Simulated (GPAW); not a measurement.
Write an ASE script for GPAW 26.7.0 that does the following.

```yaml
Task: relaxation of cell and atoms
Functional: revPBE
Dispersion: D3(BJ)
Potentials_or_basis: the program's PAW data sets (release 1.2.1) made for this functional
Cutoff: 600 eV
Basis: pw
k_mesh: 11 × 11 × 11
Occupations: fermi-dirac, width 0.05 eV
Spin: no spin polarisation
Maxiter: 150
Optimizer: BFGS
Fmax: 0.02 eV/Å
Max_steps: 100
Convergence: density=1e-05 forces=0.0001
```

The system is Ta.

```
Ta
1.0
    -1.65128    1.65128    1.65128
     1.65128   -1.65128    1.65128
     1.65128    1.65128   -1.65128
Ta
1
Direct
  0.00000 0.00000 0.00000
```

One way to write it, as run:

run.py

```python
from ase import Atoms
from ase.calculators.mixing import SumCalculator
from ase.filters import FrechetCellFilter
from ase.io import write
from ase.optimize import BFGS
from dftd3.ase import DFTD3
from gpaw import GPAW, PW

atoms = Atoms(['Ta'],
              cell=[[-1.65128, 1.65128, 1.65128],
                    [1.65128, -1.65128, 1.65128],
                    [1.65128, 1.65128, -1.65128]],
              scaled_positions=[[0.0, 0.0, 0.0]],
              pbc=True)

calc = GPAW(mode=PW(600),
            xc='revPBE',
            kpts={'size': (11, 11, 11), 'gamma': True},
            occupations={'name': 'fermi-dirac', 'width': 0.05},
            nbands=15,
            convergence={'density': 1e-05, 'forces': 0.0001},
            maxiter=150,
            txt='gpaw.txt')
atoms.calc = SumCalculator([calc, DFTD3(method='revpbe', damping='d3bj')])
opt = BFGS(FrechetCellFilter(atoms), trajectory='relax.traj', logfile='-')
done = opt.run(fmax=0.02, steps=100)
calc.write('gs.gpw')
write('result.traj', atoms)
print('Converged:', done)
print('Cell:', atoms.cell.cellpar().round(4))
print('Volume:', round(atoms.get_volume(), 4))
print(atoms.get_scaled_positions().round(5))
```

Potentials or basis: the program's PAW data sets (release 1.2.1) made for this functional, pw.

The run is started by

```console
$ OMP_NUM_THREADS=1 python run.py
```

It gave:

| Item | Value |
| --- | --- |
| Relaxed volume | 17.55 Å³/atom |
| Relaxed cell | a = 2.835 Å, b = 2.835 Å, c = 2.835 Å, α = 109.47°, β = 109.47°, γ = 109.47° |
| Space group after relaxing (to 0.05 Å) | Im-3m (No. 229) |
| Energy gained by relaxing | 8.5 meV/atom |
| Ionic steps | 3 |
| Pressure after relaxing | 0.0 GPa |
| Band gap on the k mesh | none (metal or under the smearing width) |
| Dispersion energy per atom | -1.208 eV |

Caveat: the real-space grid changes only in steps as the cell moves; pairwise dispersion overbinds metals, which lowers pressure and volume.

It took 33 s on 1 thread of Arm Neoverse V1 (shared host), peak memory 0.17 GiB.
